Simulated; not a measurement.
## A point defect in Si

Method: DFT PBEsol, scalar-relativistic, plane waves, PAW. Settings: 420 eV cutoff, 3×3×3 k-mesh, Gaussian smearing of 0.02 eV, collinear spin in charge +1 alone.

Host crystal, relaxed:

```
Si
1.0
     0.00000    2.71692    2.71692
     2.71692    0.00000    2.71692
     2.71692    2.71692    0.00000
Si
2
Direct
  0.75000 0.75000 0.75000
  0.50000 0.50000 0.50000
```

Supercell of 32 atoms, rows in host cell vectors: 1 -3 1; 1 1 -3; 1 1 1. Atoms relax at the host's cell from a start displaced at random by 0.06 Å near the defect, so other minima may exist. The cell is small, so energies carry finite-size errors of tenths of an eV. The host's Kohn–Sham gap is 0.46 eV. Atoms are taken from and returned to the elements' standard states. Charged cells are corrected for image charges with the computed static dielectric tensor (mean 13.3) and aligned with the host's potential at far atoms (alignment terms reach 0.08 eV; the program doubts the alignment in some charges, where it is up to 0.08 eV). No band-filling term is added, and the Fermi level counts from the host's valence band top.

The defect is a foreign atom on a Si site at (0.750, 0.750, 0.750) of the host cell.

| charge | E_f at the valence band top (eV) | over the neutral state (eV) | moment (μB) | largest move (Å) | atoms near the site |
| --- | --- | --- | --- | --- | --- |
| +2 | 0.70 | -0.33 | 0.00 | 0.05 | 1 Si at 2.40 Å, 3 Si at 2.41 Å |
| +1 | 0.70 | -0.33 | 0.40 | 0.07 | 4 Si at 2.42 Å |
| 0 | 1.03 | 0.00 | 0.00 | 0.08 | 4 Si at 2.44 Å |

Among the charges computed the stable one is +2 at the valence band top, changing to +1 at 0.00 eV, changing to 0 at 0.33 eV. In charge +1, 0 the cell has partly filled bands: a level of the defect may be part filled, the carrier may sit in the host's bands, or levels may cross between the k points, so transitions that involve it are doubtful. Without the alignment that the program doubts, the level (+2/+1) would lie at -0.10 eV, outside the gap, so these runs don't decide whether the defect changes charge there. Fractional moments come from partly filled bands of the small cell.

(1) Which element is it? Judge by the nearest distance in charge 0 and covalent radii.
A. Rb
B. S
C. Sr
D. K
E. Ba

## Answers

(1) B. The nearest neighbour is Si at 2.44 Å, and the summed covalent radii with Si are 3.26 Å for Ba, 3.14 Å for K, 3.31 Å for Rb, 2.16 Å for S, 3.06 Å for Sr, so S fits best. Bonds can miss such sums by a tenth of an ångström or more.

Cost: 4 runs of about 48 core-minutes in all, on Arm Neoverse V1 (shared hosts).